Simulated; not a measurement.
# BeSO₄: reading a single point

```yaml
crystal:
  lattice:
    - [0.00000, 4.54968, 0.00000]
    - [4.54968, 0.00000, 0.00000]
    - [2.27484, 2.27484, -3.49585]
  atoms:
    - { symbol: S, position: [0.00000, 0.00000, 0.00000] }
    - { symbol: Be, position: [0.75000, 0.25000, 0.50000] }
    - { symbol: O, position: [0.36400, 0.00200, 0.74000] }
    - { symbol: O, position: [0.99800, 0.10400, 0.26000] }
    - { symbol: O, position: [0.89600, 0.25800, 0.74000] }
    - { symbol: O, position: [0.74200, 0.63600, 0.26000] }
```

The numbers come from plane-wave PAW DFT: PBEsol, no spin polarisation, 420 eV, 7×7×7 Γ-centred k points, fermi-dirac occupations (width 0.1 eV). Nothing was relaxed.

Formation energy: -1.88 eV an atom against the elements' usual phases (free molecules for gases, crystals otherwise, with no correction for O₂ or N₂), so it is bound against them; other compounds may still compete. Relaxing would lower it.
Electronic structure: The gap is 6.46 eV, indirect (the least direct gap found is 6.62 eV).
Band edges: Within 0.7 eV of the edges, the states project mainly on O p (98 %) below the gap and on Be s (27 %), S s (26 %) and O s (19 %) above it.
Forces: The largest is on O3 (and as large on other atoms): 2.43 eV/Å, components (0.23, -1.44, -1.95). It makes 21° with the line to a nearest neighbour, S1 at 1.52 Å, pointing towards it.
Stress: The pressure is -4.9 GPa (compression positive), so with the atoms held at these fractions the cell would first shrink; the forces are large, so a full relaxation may end otherwise. The principal stresses -9.1, -2.7, -2.7 GPa differ, so its shape would change too.

Origin: a database entry at a rescaled volume. Caveats: forces this large suggest misplaced atoms in the database entry; atoms or cell far from equilibrium.

Run time: the run behind this (6 atoms in its input) took 62 s on one thread (processor not recorded). The program was a development build.
